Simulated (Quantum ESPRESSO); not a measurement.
Crystal: CrB2.

```xyz
3
Lattice="2.9700 0.0000 0.0000 -1.4850 2.5721 0.0000 0.0000 0.0000 3.0700" Properties=species:S:1:pos:R:3 pbc="T T T"
Cr    0.0000    0.0000    0.0000
B     1.4850    0.8574    1.5350
B     0.0000    1.7147    1.5350
```

Base run:

- Program: Quantum ESPRESSO 7.5
- Functional: PBEsol
- Potentials or basis: GBRV 1.5 PBEsol
- Cutoff: 612 eV
- Density cutoff: 4898 eV
- k mesh: 10 × 10 × 9
- Occupations: fermi-dirac, width 0.05 eV
- Spin: collinear spin, ferromagnetic start
- Starting moments: [3.0, 0.0, 0.0] μB

Its results: band gap on the k mesh none (metal or under the smearing width); pressure -10.7 GPa; net moment 1.23 μB per cell; site moments Cr +1.16; B -0.01 μB.

After a change of settings the same cell gave: band gap on the k mesh none (metal or under the smearing width); pressure -11.1 GPa; net moment 1.15 μB per cell; site moments Cr +1.09; B -0.01 μB. Which change was it?
A. hubbard terms from none to Cr d U = 2 eV
B. functional from PBEsol to LDA; potentials or basis from GBRV 1.5 PBEsol to GBRV 1.5 LDA; hubbard projectors from ortho-atomic to none
C. k mesh from 10 × 10 × 9 to 8 × 8 × 7; hubbard projectors from ortho-atomic to none

C.

Caveats: a cell with one magnetic atom can't hold antiferromagnetic order, which such compounds often take.

Not every run made on this cell is shown here.

Timing: 10 timed runs behind this (inputs of 3 atoms) took 21 s to 4.8 min of wall time each (median 23 s), on 1 to 2 threads or MPI ranks of various Arm Neoverse processors. Among them: PBEsol single point, 22 s on 2 MPI ranks; PBEsol+U single point (7 runs), 21 to 27 s each on 2 MPI ranks; LDA band structure, 36 s on 2 MPI ranks. Each time covers all that its run computed. The hosts were shared with other jobs.
